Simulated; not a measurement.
ZnNi:

```
Zn Ni
1.0
     2.90830    0.00000    0.00000
     0.00000    2.90830    0.00000
     0.00000    0.00000    2.90830
Zn Ni
1 1
Cartesian
  1.4542 1.4542 1.4542
  0.0000 0.0000 0.0000
```

Base run:

```yaml
Program: an electronic-structure code
Functional: LDA
Potentials_or_basis: all-electron LAPW, scalar-relativistic
Cutoff: 303 eV (chosen from the basis error)
Basis_error_allowed: 0.001 eV/atom
k_mesh: 9 × 9 × 9
Occupations: gaussian, width 0.1 eV
Spin: collinear spin, ferromagnetic start
Starting_moments: "[0.0, 1.0] μB"
```

Its results: band gap on the k mesh none (metal or under the smearing width); pressure -15.7 GPa; net moment 0.00 μB per cell.

Task: The run is repeated on the same cell with these changes: functional from LDA to PBE. What comes out?

Result: Band gap on the k mesh none (metal or under the smearing width); pressure -2.4 GPa; net moment 0.13 μB per cell; site moments Zn -0.00; Ni +0.13 μB.

PBE binds less tightly than LDA, so the same cell stands under more pressure.

Caveats: so large a pressure means that the cell lies far from this level's equilibrium, or that cutoff or potentials fall short (some runs); the starting moments weren't kept (some runs).

Wall time of the runs with 2 atoms in the input: LDA single point, 11 s; PBE single point, 11 s. They ran on 2 threads of Arm Neoverse V2. Each time covers all that its run computed. The hosts were shared with other jobs. The program was a development build.
